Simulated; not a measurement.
# ZrO2: response to strain

Aim: deform ZrO2 (equal xy, yz and zx engineering shear strains of -1 %) and compute stress, forces and field gradients with LAPW, PAW and all-electron datasets made for the crystal.

Method: DFT PBE, scalar-relativistic.

### Step 1. Starting point

Symmetry: P4_2/nmc, No. 137, tetragonal system. Conventional cell: a = 3.596 Å, b = 3.596 Å, c = 5.177 Å, α = 90.00°, β = 90.00°, γ = 90.00°. Zr (site symmetry -4m2) has 8 O at 2.08 to 2.37 Å as nearest neighbours. O (site symmetry 2mm) has 4 Zr at 2.08 to 2.37 Å as nearest neighbours.

Structure file:

```cif
data_structure
_symmetry_space_group_name_H-M 'P4_2/nmc:1'
_symmetry_Int_Tables_number 137
_cell_length_a 3.5961
_cell_length_b 3.5961
_cell_length_c 5.1770
_cell_angle_alpha 90.000
_cell_angle_beta 90.000
_cell_angle_gamma 90.000
_cell_volume 66.95
loop_
_atom_site_label
_atom_site_type_symbol
_atom_site_symmetry_multiplicity
_atom_site_Wyckoff_symbol
_atom_site_fract_x
_atom_site_fract_y
_atom_site_fract_z
_atom_site_occupancy
Zr1 Zr 2 a 0.00000 0.00000 0.00000 1
O1 O 4 d 0.00000 0.50000 0.20300 1
```

The file gives the conventional cell by its symmetry; the runs use the cell typed in the input.

Atoms are numbered in the order of the input: Zr1, Zr2, O3, O4, O5, O6.

### Step 2. The deformed structure

Space group P4_2/nmc before, C2/c after.

### Step 3. All-electron LAPW

input.yaml

```yaml
crystal:
  lattice:
    - [3.5961, -0.0179805, -0.0179805]
    - [-0.0179805, 3.5961, -0.0179805]
    - [-0.025885, -0.025885, 5.177]
  atoms:
    - { symbol: Zr, position: [0.0, 0.0, 0.0] }
    - { symbol: Zr, position: [0.5, 0.5, 0.5] }
    - { symbol: O, position: [0.0, 0.5, 0.203] }
    - { symbol: O, position: [0.0, 0.5, 0.703] }
    - { symbol: O, position: [0.5, 0.0, 0.297] }
    - { symbol: O, position: [0.5, 0.0, 0.797] }
kpoints:
  mp_grid: { grid: [6, 6, 4] }
  band_path:
    path:
      - [0.0, 0.0, 0.0]
      - [-0.5, 0.5, 0.0]
      - [-0.5, 0.5, 0.5]
      - [0.0, 0.0, 0.5]
      - [0.0, 0.0, 0.0]
      - [-0.5, 0.0, 0.5]
      - [0.0, 0.0, 0.0]
      - [-0.5, 0.0, 0.0]
    npoints: 5
scf:
  occupations: { method: fermi_dirac, width: 0.01 }
hamiltonian:
  xc: pbe
  pseudopotentials: { kind: all_electron, lapw: { basis_error: 0.0005 } }
output:
  forces: true
  stress: true
  eigenvalues: true
```

Run with:

```console
> dft run input.yaml --threads 2 --pin off --max-ram 6144MiB --backend cpu --events-out ev --progress --plain --runs-dir out
```

### Step 4. PAW on the default files

Changes to input.yaml since step 3:

```diff
@@ -14,13 +14,2 @@
   mp_grid: { grid: [6, 6, 4] }
-  band_path:
-    path:
-      - [0.0, 0.0, 0.0]
-      - [-0.5, 0.5, 0.0]
-      - [-0.5, 0.5, 0.5]
-      - [0.0, 0.0, 0.5]
-      - [0.0, 0.0, 0.0]
-      - [-0.5, 0.0, 0.5]
-      - [0.0, 0.0, 0.0]
-      - [-0.5, 0.0, 0.0]
-    npoints: 5
 scf:
@@ -29,3 +18,3 @@
   xc: pbe
-  pseudopotentials: { kind: all_electron, lapw: { basis_error: 0.0005 } }
+  pseudopotentials: { kind: paw }
 output:
@@ -34 +23,2 @@
   eigenvalues: true
+  efg: { contact_densities: true }
```

### Step 5. Datasets made for this crystal

Changes to input.yaml since step 4:

```diff
@@ -18,3 +18,3 @@
   xc: pbe
-  pseudopotentials: { kind: paw }
+  pseudopotentials: { kind: all_electron, datasets: crystal }
 output:
```

(Steps that only read results are left out.)

What does the calculation give? Wanted: pressure; largest shear or deviatoric stress.

**Answer**, as computed:

| quantity | value |
| --- | --- |
| pressure | LAPW 5.30, PAW 5.33, crystal datasets 5.31 GPa |
| largest shear or deviatoric stress (LAPW) | 1.73 GPa |

The largest part of the stress beyond the pressure is 1.73 GPa in size, in the xy component; the atoms are carried along and not relaxed. No run of the undeformed cell stands beside it, so the pressure holds what the given cell had before the change. PAW: stress within 0.04 GPa of LAPW, forces within 3 meV/Å. Crystal datasets: stress within 0.01 GPa of LAPW, forces within 1 meV/Å.

Run times: 3 timed runs behind this (inputs of 6 atoms) needed 2.7 to 35 s of wall time each, on 2 threads of Intel Xeon Platinum 8488C (Sapphire Rapids). The hosts were shared, and the program was a development build.
